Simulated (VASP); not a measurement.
Set up this calculation in VASP 6.6.1, as the native input.

- Task: relaxation of cell and atoms
- Functional: LDA
- Potentials or basis: VASP PAW LDA potentials, release 64 (Sn_d, S)
- Cutoff: 600 eV
- k mesh: 10 × 10 × 10
- Occupations: gaussian, width 0.03 eV
- Spin: no spin polarisation
- Further INCAR settings: ALGO = Normal; EDIFF = 1e-07; IBRION = 2; EDIFFG = -0.005; NSW = 90; ISIF = 3

The structure of SnS lies in POSCAR:

```
SnS                                     
1.0
   -0.0000000000      2.8480547722      2.8480547722
    2.8480547722     -0.0000000000      2.8480547722
    2.8480547722      2.8480547722      0.0000000000
  Sn              S             
     1     1
Direct
     0.5000000000000000    0.5000000000000000    0.5000000000000000
     0.0000000000000000    0.0000000000000000    0.0000000000000000
```

Measurements of this composition are mostly on another form, of space group No. 62.

These files were run (other wordings do the same):

INCAR

```
PREC     = Accurate       # precision mode
ENCUT    = 600            # plane-wave cutoff, eV
EDIFF    = 1E-7           # SCF threshold, eV
ISMEAR   = 0              # smearing method
SIGMA    = 0.03           # smearing width, eV
LREAL    = F              # projectors in reciprocal space
LASPH    = T              # aspherical terms in the spheres
NELM     = 80             # most SCF steps
ALGO     = Normal         # electronic algorithm
ISIF     = 3              # what is computed and relaxed
LWAVE    = F              # write WAVECAR
LCHARG   = F              # write CHGCAR
GGA      = CA             # functional
IBRION   = 2              # ionic algorithm
NSW      = 90             # ionic steps
EDIFFG   = -0.005         # ionic threshold
```

KPOINTS

```
regular mesh
0
Gamma
  10 10 10
```

Potentials or basis: VASP PAW LDA potentials, release 64 (Sn_d, S).

The run is started by

```console
$ cat potpaw_LDA.64/Sn_d/POTCAR potpaw_LDA.64/S/POTCAR > POTCAR
$ mpirun -np 1 vasp_std > vasp.out
```

It gave:

```
Pressure after relaxing : 0.0 GPa
Band gap on the k mesh  : 0.47 eV, direct
```

Caveat: the relaxation stopped at its first step, so nothing moved; spin-orbit coupling is left out, which moves the levels of the heavy elements.

Wall time 9.8 s on 1 thread of Intel(R) Xeon(R) 6975P-C (Granite Rapids), on a shared host, peak memory 0.18 GiB.
